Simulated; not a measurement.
SiF₄ on several surfaces: where does it stick?

Plane-wave DFT, PBE+D3(BJ), scalar-relativistic PAW potentials, cutoff 420 eV, no spin-orbit coupling; no spin polarisation. One SiF₄ on the relaxed slab of each surface, relaxed from 2 starts; the lowest end is kept. E_ads counts from the clean slab and the free molecule, negative is bound, no zero-point or thermal terms.

| surface | area per molecule (Å²) | slab thickness (Å) |
| --- | --- | --- |
| HfO₂ (Fm-3m)(111), top plane O closed with OH | 45 | 7.3 |
| Ag (Fm-3m)(111), top plane Ag | 29 | 4.7 |
| Pt (Fm-3m)(111), top plane Pt | 27 | 4.5 |

**Question.** Order the surfaces by binding, and say what becomes of the molecule.

**Answer.**
| surface | E_ads (eV) | ends as | lowest atom over the slab (Å) |
| --- | --- | --- | --- |
| HfO₂ (Fm-3m)(111), top plane O closed with OH | -0.95 | one piece | -0.20 |
| Pt (Fm-3m)(111), top plane Pt | -0.40 | one piece | 3.26 |
| Ag (Fm-3m)(111), top plane Ag | -0.27 | one piece | 3.15 |

**Question.** What does that mean for selective growth or etching at 600 K?

**Answer.** Where it stays in one piece the residence time is τ = 10⁻¹³ s × exp(−E_ads/k_BT): HfO₂ (Fm-3m)(111), top plane O closed with OH 10^-5 s, Pt (Fm-3m)(111), top plane Pt 10^-10 s, Ag (Fm-3m)(111), top plane Ag 10^-11 s. The spread of 0.68 eV between the strongest and the weakest surface is 13 k_BT, which favours HfO₂ (Fm-3m)(111), top plane O closed with OH. Selectivity in a process also hangs on barriers, coverage, defects and the groups that really cover the surface; few starts were tried, so lower ends can exist.

Spin-orbit coupling, left out, matters for the members with heavy elements. Spin was left out for Ag (Fm-3m)(111), top plane Ag, Pt (Fm-3m)(111), top plane Pt, where a magnetic state may lie lower. Slabs are thin, meshes coarse (errors of a tenth or two of an eV), and their faces ideal or simply closed, not reconstructed as in a reactor.

Cost: about 630 core-minutes for the runs cited, on Intel Xeon 6975P-C (Granite Rapids), Arm Neoverse V2, Intel Xeon Processor @ 2.70GHz (shared hosts).